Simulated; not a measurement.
Runs of the program on MnPd. The structure is tetragonal, space group P4/mmm (No. 123). Conventional cell: a = 2.877 Å, b = 2.877 Å, c = 3.585 Å, α = 90.00°, β = 90.00°, γ = 90.00°. Pd (site symmetry 4/mmm) has 8 Mn at 2.71 Å and 4 Pd at 2.88 Å as nearest neighbours. Mn (site symmetry 4/mmm) has 8 Pd at 2.71 Å and 4 Mn at 2.88 Å as nearest neighbours.

| task | level | cell | k mesh | atoms under strain | pressure (GPa) | moment (μB) | relaxed volume (Å³/atom) |
| --- | --- | --- | --- | --- | --- | --- | --- |
| relaxation of cell and atoms | RPBE+D4 | relaxed | 9 × 9 × 8 | - | 0.0 | 4.46 | (a) |
| relaxation of cell and atoms | revPBE+D4 | relaxed | 9 × 9 × 8 | - | 0.0 | 4.46 | (b) |
| elastic constants | LDA | as given | 7 × 7 × 6 | relaxed | -9.8 | 4.38 | - |
| relaxation of cell and atoms | revPBE+D3(BJ) | relaxed | 9 × 9 × 8 | - | 0.0 | 4.45 | 14.54 |

Alike in all rows: potentials or basis built-in PAW; spin collinear, ferromagnetic start; cutoff (eV) 420; smearing fermi-dirac 0.05 eV.

Task: Estimate the missing entries.

Result: (a) 14.91; (b) 14.86.

Caveats: the PAW data sets come from PBE, with cores solved anew for the run's functional, which leaves a small shift of forces and pressure; the plane-wave basis is chosen anew once the cell has moved, so the energies of steps on either side of that aren't comparable (some runs); the cell is more than 3 GPa from zero pressure, which shifts response properties (some runs); elastic constants of metals need much finer meshes, so these are rough (some runs).

Runs at the PBE level aren't shown here.

Wall time of the runs with 2 atoms in the input: revPBE+D3(BJ) cell relaxation, 5.7 s; RPBE+D4 cell relaxation, 6.9 s; revPBE+D4 cell relaxation, 11 s; LDA elastic-constant run, 12 s. They ran on 2 threads of AMD EPYC 9R45 (Zen 5) or Intel Xeon 6975P-C (Granite Rapids). Each time covers all that its run computed. The hosts were shared, so the times are rough. The program was a development build.
